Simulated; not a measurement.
ZnO: the change of pressure and energy above lowest point with volume scale

Free energy against uniform scaling of the volume at fixed shape and fractions; periodic cell, basis, potentials, k mesh and filling as listed. The results are calculated, by an electronic-structure code.

The cell before it is scaled or strained (space group P6_3/mmc, No. 194):
```
CELL_PARAMETERS angstrom
3.28800 0.00000 0.00000
-1.64400 2.84750 0.00000
0.00000 0.00000 7.13040
ATOMIC_POSITIONS crystal
Zn 0.00000 0.00000 0.75000
Zn 0.00000 0.00000 0.25000
O 0.33333 0.66667 0.25000
O 0.66667 0.33333 0.75000
```

Settings of every row: functional r2SCAN; dispersion D4; potentials PAW; wave cutoff 600 eV; density cutoff 2400 eV; k mesh 12x12x4; k shift 0x0x0; occupations fixed; smearing width 0 eV; spin none; SCF threshold exponent -9.

Limits: stress loosely converged; the cell comes from a prototype or a list of computed structures and needn't be the stable phase.

| row | volume scale | V (Å³/atom) | pressure (GPa) | energy above lowest point (meV/atom) |
| --- | --- | --- | --- | --- |
| 1 | 0.92 | 15.355 | 3.29 | 4.5 |
| 2 | 0.9467 | 15.8 | 0.05 | 0 |
| 3 | 0.9733 | 16.244 | ? | ? |
| 4 | 1 | 16.69 | -5.12 | 14.8 |
| 5 | 1.0267 | 17.135 | -7.18 | 31.9 |
| 6 | 1.0533 | 17.579 | -8.95 | 54.4 |
| 7 | 1.08 | 18.025 | -10.46 | 81.4 |

Question: what pressure and energy above lowest point should row 3 give?

Worked fit of pressure. Take u = (V_r/V)^(2/3) − 1 with V_r = 16.913 Å³ an atom, which is twice the finite (Eulerian) strain; such expansions in the strain, on which the Birch-Murnaghan equation of state is built, carry the rest volume and the bulk modulus. The shown rows have u = 0.06655, 0.04643, 0.00889, -0.00866, -0.02542, -0.04156. Least squares give pressure = −6.194 + 117.17 × u + 360.4 × u² + 302 × u³ GPa; a parabola predicts inner rows, each left out in turn, worse (root mean square 0.016 against 0.0097 GPa). The rows lie off it by 0.00, 0.00, 0.00, 0.00, -0.01, 0.00. The pressure vanishes at u = 0.0461, or V = 15.81 Å³ an atom, and there the bulk modulus at fixed shape and fractions is B = −V dP/dV = (2/3)(1 + u) dP/du = 106 GPa. Letting shape and atoms relax would as a rule lower it, by much in layered, chain or molecular crystals. The withheld row has u = 0.02727, so the fit gives −6.194 + 117.17 × (0.02727) + 360.4 × (0.02727)² + 302 × (0.02727)³ = -2.72 GPa.

The calculation gave -2.73 GPa. The fit lies 0.01 GPa (0.073 % of the column's range) above it, one unit of the last digit.

Worked fit of energy above lowest point. Take u = (V_r/V)^(2/3) − 1 with V_r = 16.913 Å³ an atom, which is twice the finite (Eulerian) strain; such expansions in the strain, on which the Birch-Murnaghan equation of state is built, carry the rest volume and the bulk modulus. The shown rows have u = 0.06655, 0.04643, 0.00889, -0.00866, -0.02542, -0.04156. Least squares give energy above lowest point = 22.65 − 976.4 × u + 10562 × u² meV/atom; a straight line predicts inner rows, each left out in turn, worse (root mean square 12 against 0.099 meV/atom). The rows lie off it by 0.1, -0.1, 0.0, 0.0, 0.1, -0.1. Its lowest point lies at u = 0.0462, or V = 15.8 Å³ an atom, and the curvature there gives the bulk modulus at fixed shape and fractions, B = (4/9)(1 + u)² E″(u)/V = 104 GPa. Letting shape and atoms relax would as a rule lower it, by much in layered, chain or molecular crystals. The withheld row has u = 0.02727, so the fit gives 22.65 − 976.4 × (0.02727) + 10562 × (0.02727)² = 3.9 meV/atom.

The calculation gave 3.8 meV/atom. The fit lies 0.1 meV/atom (2.6 % of the value, 0.12 % of the column's range) above it, one unit of the last digit.

Run times: 6 timed runs behind this (inputs of 4 atoms) took 6.8 to 7.3 s of wall time each (median 7 s), on one thread of Intel Xeon 6975P-C (Granite Rapids). The hosts were shared, and the program was a development build.
